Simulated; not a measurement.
**Co on a Sn site in SnO2**

Level of theory: DFT PBE, scalar-relativistic, plane waves, PAW. Settings: 420 eV cutoff, 2×2×2 k-mesh, shifted by half a step, Gaussian smearing of 0.01 eV, collinear spin.

Host crystal, relaxed:

```
Sn O
1.0
     4.82652    0.00000    0.00000
     0.00000    4.82837    0.00000
     0.00000    0.00000    3.23817
Sn O
2 4
Direct
  0.50000 0.50000 0.50000
  0.00000 0.00000 0.00000
  0.30650 0.30666 0.00000
  0.80650 0.19334 0.50000
  0.19350 0.80666 0.50000
  0.69350 0.69334 0.00000
```

Supercell of 48 atoms, rows in host cell vectors: 1 -1 -2; 1 1 2; -1 -1 2. Atoms relax at the host's cell, keeping the symmetry that the supercell leaves at the site. The cell is small, so energies carry finite-size errors of tenths of an eV. The host's Kohn–Sham gap is 0.68 eV. Atoms are taken from and returned to the elements' standard states. Charged cells are corrected for image charges with the computed static dielectric tensor (mean 13.0) and aligned with the host's potential at far atoms (alignment terms reach 0.33 eV; the program doubts the alignment in some charges, where it is up to 0.17 eV). No band-filling term is added, and the Fermi level counts from the host's valence band top.

Defect: Co on a Sn site set at (0.500, 0.500, 0.500) of the host cell. Before relaxation its nearest neighbours are 6 O at 2.09 Å.

| charge | E_f at the valence band top (eV) | over the neutral state (eV) | moment (μB) | largest move (Å) | atoms near the site |
| --- | --- | --- | --- | --- | --- |
| +1 | 3.39 | -0.03 | 2.00 | 0.18 | 4 O at 1.92 Å, 2 O at 1.94 Å |
| 0 | 3.42 | 0.00 | 1.00 | 0.16 | 2 O at 1.93 Å, 4 O at 1.96 Å |
| -1 | 4.59 | 1.17 | 4.00 | 0.05 | 2 O at 2.04 Å, 4 O at 2.05 Å |

Among the charges computed the stable one is +1 at the valence band top, changing to 0 at 0.03 eV.

Run times: 7 of the runs behind this (inputs of 2 to 48 atoms) needed 6.6 s to 6.5 min of wall time each (median 45 s), on 1 to 4 threads of Arm Neoverse V1 (where recorded). Of these: PBE single point, 14 s on 4 threads; PBE relaxation (3 runs), 4.8 to 6.5 min each on 4 threads. Launch command of the longest: `dft run input.yaml --threads 4 --pin off --max-ram 6144MiB --backend cpu --events-out ev --progress --plain --runs-dir out`. Each time covers all that its run computed. Some machines were shared, so the times are rough. The program was a development build.
